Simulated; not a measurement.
# WN2: the cell at several levels of theory

An exercise on one series of results from a longer session: the logs are not shown, and one member is left open.

Program: an electronic-structure code. PAW datasets, plane waves, zero pressure. (Simulation; spin polarisation is off.)

## The structure to begin with

The symmetry is P-6m2 (No. 187, hexagonal); a = 2.916 Å, c = 3.901 Å in the conventional setting, 9.58 Å³ an atom. Near W stand 6 N at 2.09 Å; near N stand 1 N at 1.42 Å and 3 W at 2.09 Å.

Coordinates:

```
CELL_PARAMETERS angstrom
2.91641 0.00000 0.00000
-1.45821 2.52569 0.00000
0.00000 0.00000 3.90111
ATOMIC_POSITIONS crystal
W 0.66667 0.33333 0.50000
N 0.00000 0.00000 0.81825
N 0.00000 0.00000 0.18175
```

Set-up of the first run:

Input file input.yaml:

```yaml
crystal:
  lattice:
    - [2.9164117219, 0.0, 0.0]
    - [-1.4582058609, 2.525686639, 0.0]
    - [0.0, 0.0, 3.90110873]
  atoms:
    - { symbol: W, position: [0.66666667, 0.33333333, 0.5] }
    - { symbol: "N", position: [0.0, 0.0, 0.81824904] }
    - { symbol: "N", position: [0.0, 0.0, 0.18175096] }
kpoints:
  mp_grid: { grid: [12, 12, 6] }
hamiltonian:
  xc: pbe
scf:
  occupations: { method: fermi_dirac, width: 0.02 }
relax:
  f_tol: 0.005
  cell: {}
output:
  write_density: true
  write_potential: true
  elf: true
  volumetric_format: npy
```

Started as:

```console
$ dft run input.yaml --threads 2 --pin off --max-ram 2211MiB --backend cpu --events-out ev --progress --plain --runs-dir out
```

Among the steps run: PBE: cell and atoms; Relaxation with r2SCAN; PBEsol: cell and atoms; LDA: cell and atoms; Relaxing with HSE06.

One table of the session follows, with a row left open; its other results are not shown here.

| level | a (Å) | c (Å) | volume (Å³/atom) |
| --- | --- | --- | --- |
| PBE | ? | ? | ? |
| r2SCAN | 2.910 | 3.893 | 9.516 |
| PBEsol | 2.896 | 3.889 | 9.416 |
| LDA | 2.878 | 3.867 | 9.246 |
| HSE06 | 2.897 | 3.871 | 9.379 |

**Question.** Estimate the row for PBE.

**Answer.** a (Å): 2.925; c (Å): 3.913; volume (Å³/atom): 9.665. In the column «a (Å)» it is the highest.

What this shows: The first relaxation changed the volume by +0.9 % from the start. The volume runs from LDA (least) to PBE (most), a spread of 4.5 %, or 1.5 % in length if all axes shared it alike. The meshes differ: PBE 12×12×6, r2SCAN 12×12×6, PBEsol 12×12×6, LDA 12×12×6, HSE06 6×6×4.

Wall times with 3 atoms in the input: LDA relaxation, 6.2 s; PBE relaxation, 7.1 s; PBEsol relaxation, 7.5 s; r2SCAN relaxation, 10 s; HSE06 relaxation, 54 s. They ran on 2 threads of Intel Xeon 6975P-C (Granite Rapids). This isn't a like-for-like benchmark. The hosts were shared, and the program was a development build.
